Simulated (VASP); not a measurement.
# Find the fault: SrCl₂, self-consistent run

SrCl₂, Imm2 (no. 44), 3 atoms in the cell. r2SCAN; PAW potentials Sr_sv, Cl (PBE set).

The run ends normally, but its results are wrong: energy higher by 23.9 meV/atom.

The input:

INCAR:
```
SYSTEM = SrCl2
METAGGA = R2SCAN ; ISMEAR = 0
SIGMA = 2.0 ; LWAVE = .False.
LCHARG = .False. ; ISIF = 2
PREC = Accurate ; LASPH = .True.
LREAL = .False. ; ALGO = Normal
EDIFF = 1E-6 ; NELM = 87
GGA_COMPAT = .False. ; ENCUT = 340
EFERMI = MIDGAP ; LMIXTAU = .True.
KPAR = 2 ; NBANDS = 23
```

KPOINTS:
```
Automatic mesh
0
Gamma
  6 6 6
  0 0 0
```

POSCAR:
```
SrCl2
1.0
    0.0000000000      3.4883500000      3.5406752500
    3.4883500000      0.0000000000      3.5406752500
    3.4883500000      3.4883500000      0.0000000000
Sr Cl
1 2
Direct
    0.0000000000      0.0000000000      0.0000000000
    0.7500000000      0.7500000000      0.7500000000
    0.2614667400      0.2614667400      0.2385332600
```

Commands:
```
cat potpaw_PBE.64/Sr_sv/POTCAR potpaw_PBE.64/Cl/POTCAR > POTCAR
mpirun -np 2 vasp_std > vasp.out
```

## Answer

Cause: smearing far too wide.

Changes that mend it:
```
- SIGMA = 2.0
+ SIGMA = 0.03
```

The faulty run was also given a lower NELM, to keep it short.

The working inputs serve as the yardstick here. Their own meshes and cutoffs needn't be converged.

Wall times with 3 atoms in the input: r2SCAN single point (2 runs), 2 min each; r2SCAN relaxation, 1.8 h. They ran on 2 MPI ranks of AMD EPYC 9R45 (Zen 5). This isn't a like-for-like benchmark. The hosts were shared, so the times are rough.
